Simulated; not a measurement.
Forms of Ca3Pd: one energy to predict

The calculation used an electronic-structure code, DFT PBE, scalar-relativistic, plane waves, PAW. All cells share a 420 eV cutoff and Γ-centred k meshes spaced at most about 0.3 Å⁻¹ (about 0.25 or finer for metals, 2π included). No spin polarisation.

These are static total energies at zero pressure. Rows are sorted by volume; energies count from the lowest form computed. Coordination counts all near atoms (those within 1.25 times the shortest distance at each site; a plus sign parts nearer from farther groups; a slash parts the counts of unlike sites). The table shows 5 of 6 forms computed.

```tsv
row	form	source	atoms	coordination	V (Å³/atom)	gap on mesh (eV)	ΔE (meV/atom)
1	BiF3 (D0_3) type, Fm-3m	invented	4	Ca 8+6, Pd 8+6	29.0	0	324
2	Cu3Au (L1_2) type, Pm-3m	invented	4	Ca 12, Pd 12	29.2	0	264
3	Ni3Sn (D0_19) type, P6_3/mmc	invented	8	Ca 12, Pd 12	29.3	0	?
4	Pnma	Materials Project	16	Ca 2/2+4, Pd 6+2	31.5	0	0
5	P6_3/m	invented	8	Ca 11, Pd 9	32.3	0	47
```

The cell of row 3:

```cif
data_structure
_symmetry_space_group_name_H-M 'P6_3/mmc'
_symmetry_Int_Tables_number 194
_cell_length_a 7.1569
_cell_length_b 7.1569
_cell_length_c 5.2822
_cell_angle_alpha 90.000
_cell_angle_beta 90.000
_cell_angle_gamma 120.000
_cell_volume 234.32
loop_
_atom_site_label
_atom_site_type_symbol
_atom_site_symmetry_multiplicity
_atom_site_Wyckoff_symbol
_atom_site_fract_x
_atom_site_fract_y
_atom_site_fract_z
_atom_site_occupancy
Ca1 Ca 6 h 0.17735 0.35470 0.25000 1
Pd1 Pd 2 d 0.33333 0.66667 0.75000 1
```

Question: How far above the lowest form does the open row lie?

Answer: 230 meV/atom, which puts it above row 5 and below row 2. Counting all near atoms, row 3 has Ca 12, Pd 12 and the lowest form (row 4) has Ca 2/2+4, Pd 6+2.

Materials Project cells can be hypothetical, and an observed structure of this formula, if there is one, may be missing.

Cells relaxed within their symmetry can be saddle points. Some structure types and database cells were kept out of the candidates from the start, so a known form may be missing.
